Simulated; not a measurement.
LaRhO₃: what a change does to the field gradients

Base: a computed structure from the Materials Project (it need not be an observed phase), ions relaxed with PBE at fixed cell.

```
La Rh O
1.0
     5.76156    0.00000    0.00000
     0.00000    7.90194    0.00000
     0.00000    0.00000    5.50481
La Rh O
4 4 12
Cartesian
  3.2643 5.9265 2.6542
  5.3781 1.9755 5.4066
  0.3835 5.9265 0.0982
  2.4973 1.9755 2.8506
  0.0000 3.9510 2.7524
  2.8808 3.9510 0.0000
  2.8808 0.0000 0.0000
  0.0000 0.0000 2.7524
  1.1425 3.5492 4.4486
  1.7383 4.3528 1.6962
  4.0233 0.4018 3.8086
  4.6191 7.5001 1.0562
  4.6191 4.3528 1.0562
  4.0233 3.5492 3.8086
  1.7383 7.5001 1.6962
  1.1425 0.4018 4.4486
  0.1404 1.9755 2.1962
  2.7403 5.9265 4.9486
  3.0212 1.9755 0.5562
  5.6211 5.9265 3.3086
```

Sites (sets of like atoms) are named by element and the number of their first atom in this list.

Level of theory: DFT, PBE, plane waves and PAW, scalar-relativistic, 420 eV cutoff, Γ-centred 4×3×4 k-points, Fermi–Dirac smearing 0.02 eV.

Gradients in 10²¹ V/m²:

```csv
site,atoms,V_zz base,η base,V_zz variant,η variant
La,"1, 2, 3, 4",-9.71,0.31,-6.94,0.09
Rh,"5, 6, 7, 8",-2.34,0.46,-4.89,0.85
O9,"9, 10, 11, 12, 13, …",11.43,0.30,11.64,0.31
O17,"17, 18, 19, 20",11.27,0.46,11.13,0.47
```

Task: Which change was made?
A. x and y compressed by 1 %, ions at fixed fractional positions
B. volume scaled by 0.96, ions at fixed fractional positions
C. x stretched by 4 %, ions at fixed fractional positions
D. volume scaled by 1.02, ions at fixed fractional positions

Result: C. The largest change of V_zz is on La, from -9.71 to -6.94. In per cent, |V_zz| changes by -29 on La, +109 on Rh, -1 to +2 on O (all sites that start above 0.5). Where |V_zz| stays above 0.1, η moves most on Rh, from 0.46 to 0.85.

Without spin–orbit coupling (the program notes it for La and Rh) the gradients can shift by some per cent, and by up to a factor of two, as the program warns. With these PAW files V_zz is typically within 2 to 3 % of all-electron values, but misses above 10 % occur on Rh.
For the variant: With a gap of 0.4 eV on this mesh, the gradients can still move by some per cent as the k-mesh gets denser. The atoms aren't relaxed in the changed cell (largest force 0.3 eV/Å).

Run times: 5 timed runs behind this (inputs of 20 atoms) needed 34 to 73 s of wall time each (median 36 s), on one thread of Intel Xeon Platinum 8488C (Sapphire Rapids). Launch command: `dft run input.yaml --threads 1 --pin off --max-ram 3072MiB --backend cpu --events-out ev --progress --plain --runs-dir out`. The hosts were shared with other jobs. The program was a development build.
